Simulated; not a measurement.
LiCNO (R3m): G0W0 against its settings

A 4-atom cell of LiCNO (R3m) from a materials database, relaxed with r2SCAN; one-shot G0W0 without spin-orbit coupling. No spin polarisation and no zero-point or thermal motion.

```cif
data_structure
_symmetry_space_group_name_H-M 'R3m:H'
_symmetry_Int_Tables_number 160
_cell_length_a 3.2354
_cell_length_b 3.2354
_cell_length_c 14.2476
_cell_angle_alpha 90.000
_cell_angle_beta 90.000
_cell_angle_gamma 120.000
_cell_volume 129.16
loop_
_atom_site_label
_atom_site_type_symbol
_atom_site_symmetry_multiplicity
_atom_site_Wyckoff_symbol
_atom_site_fract_x
_atom_site_fract_y
_atom_site_fract_z
_atom_site_occupancy
Li1 Li 3 a 0.00000 0.00000 0.00658 1
C1 C 3 a 0.33333 0.66667 0.16378 1
N1 N 3 a 0.33333 0.66667 0.08074 1
O1 O 3 a 0.33333 0.66667 0.24891 1
```

Gaps are read over the mesh points alone. G0W0 values are finite-basis, finite-mesh values.

| start | potentials | frequency model | mesh | empty bands | screening cutoff (eV) | Kohn-Sham gap (eV) | G0W0 gap (eV) | rough cost |
| --- | --- | --- | --- | --- | --- | --- | --- | --- |
| r2SCAN | PAW | contour deformation | 6×6×6 | 69 | 80 | 5.35 | 7.76 | 5 core-minutes |
| r2SCAN | PAW | contour deformation | 6×6×6 | 161 | 140 | 5.35 | 8.00 | 17 core-minutes |
| HSE06 | PAW | contour deformation | 6×6×6 | 161 | 140 | 6.33 | 8.29 | 21 core-minutes |
| LDA | PAW | contour deformation | 6×6×6 | 161 | 140 | 4.57 | 7.58 | 16 core-minutes |
| PBE | PAW | contour deformation | 6×6×6 | 161 | 140 | 4.90 | 7.70 | 16 core-minutes |

The quasiparticle gap on this mesh is 8.00 eV (T to Γ), against 5.35 eV from r2SCAN: +2.65 eV. Renormalisation factors Z lie between 0.82 and 0.88.

Raising bands and cutoff together moves the gap by +0.24 eV (80 to 140 eV); the last step is still large, so the basis limit isn't reached. Starting from HSE06 (6.33 eV against r2SCAN's 5.35 eV) gives 8.29 eV, +0.29 eV from G0W0@r2SCAN at the same screening cutoff. Starting from LDA (4.57 eV against r2SCAN's 5.35 eV) gives 7.58 eV, -0.42 eV from G0W0@r2SCAN at the same screening cutoff. Starting from PBE (4.90 eV against r2SCAN's 5.35 eV) gives 7.70 eV, -0.30 eV from G0W0@r2SCAN at the same screening cutoff. r2SCAN runs take a wave cutoff of 500 eV.

Hardware for the timed runs behind this: 2 threads of Arm Neoverse V1. The hosts were shared, and the program was a development build.
